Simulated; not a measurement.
Ti2Co

Level of theory: DFT, r²SCAN, scalar-relativistic, collinear spin; plane waves to 500 eV with PAW datasets, 8×8×8 k-mesh, Gaussian smearing of 0.05 eV. The datasets are the program's generated set soft_2.

```
CELL_PARAMETERS angstrom
0.00000 3.57467 3.57467
3.57467 0.00000 3.57467
3.57467 3.57467 0.00000
ATOMIC_POSITIONS crystal
Ti 0.12500 0.12500 0.12500
Ti 0.62500 0.12500 0.12500
Ti 0.12500 0.12500 0.62500
Ti 0.12500 0.62500 0.12500
Co 0.50000 0.50000 0.50000
Co 0.75000 0.75000 0.75000
```

The chain of runs began from a cell as deposited in COD, expanded in volume. The relaxed cell keeps the space group but stands far from the database's in volume, proportions or bond lengths, so the results may not describe the measured structure. The database's entry of this formula in the relaxed cell's space group, Fd-3m, has axes of 6.730 × 6.730 × 6.730 Å and 12.70 Å³/atom (1952), the relaxed one 7.149 × 7.149 × 7.149 Å and 15.23.

Magnetic state: ferromagnetic, site spin moments Ti -0.52; Co 1.91 μB.

The cell is relaxed to zero pressure at this level.

The cell has space group Fd-3m (read at 0.01 Å). In it the stress is 0.00, 0.00, 0.00, 0.00, 0.00, 0.00 GPa and the largest force component 0.000 eV/Å. Each change below starts from this cell, without further relaxation. Stress is in GPa, positive in compression, in the order xx, yy, zz, yz, xz, xy; energies are counted from the cell above and are free energies with the smearing's entropy, which match forces and stress in a metal.

**Question.** What stress follows from an engineering strain of -1 % in zz, atoms carried along?

**Answer.** 0.70, 0.70, 1.26, 0.00, 0.00, 0.00 GPa; the energy changes by 3.8 meV per cell.
The change of the stress over the strain gives a clamped-atom stiffness of about 126 GPa for this component, a secant value that lies under the elastic constant in tension and over it in compression, by several per cent for each per cent of strain.
In a harmonic crystal the energy would rise by V(½Cε² − σ₀ε), with σ₀ the stress of the unstrained cell, = 3.6 meV, close to the run's value; the rest is anharmonic or numerical.

The run wasn't fully tested for a lower electronic state. Site moments are of spin, integrated over atomic spheres. Only parallel moments were tried, so the real magnetic order may be another.

Compression along z raises the longitudinal stress to 1.26 GPa and the transverse stresses to 0.70 GPa. The lattice therefore resists this tetragonal distortion as well as the volume change. Because symmetry fixes every atom in this Laves arrangement under axial strain, clamping the atoms should hide no internal softening.

The site occupation is unusual: the larger Ti atoms form the tight pyrochlore network normally taken by the smaller element, while Co sits in the roomy cages. This size mismatch probably explains the expanded cell. It also leaves Co with few close Co neighbours, which narrows its d states and favours the large moment of 1.91 μB, while Co–Ti d hybridisation induces the opposite polarisation on Ti.

Known Ti2Co instead adopts a much larger cubic cell with the same space group, and the small database cell resembles that of the Co-rich Laves phase TiCo2. This suggests interchanged elements in the starting model, so neither the stiffness nor the magnetism should be assigned to real Ti2Co. Resistance to shear remains untested.

Time and hardware: of two timed runs behind this (inputs of 6 atoms), the shorter took 63 s of wall time and the longer 71 s, on 4 threads of Arm Neoverse V1. Of these: r2SCAN single point, 71 s. Launch command: `dft run input.yaml --threads 4 --pin off --max-ram 7168MiB --backend cpu --events-out ev --progress --plain --runs-dir out`. The hosts were shared with other jobs. The program was a development build.
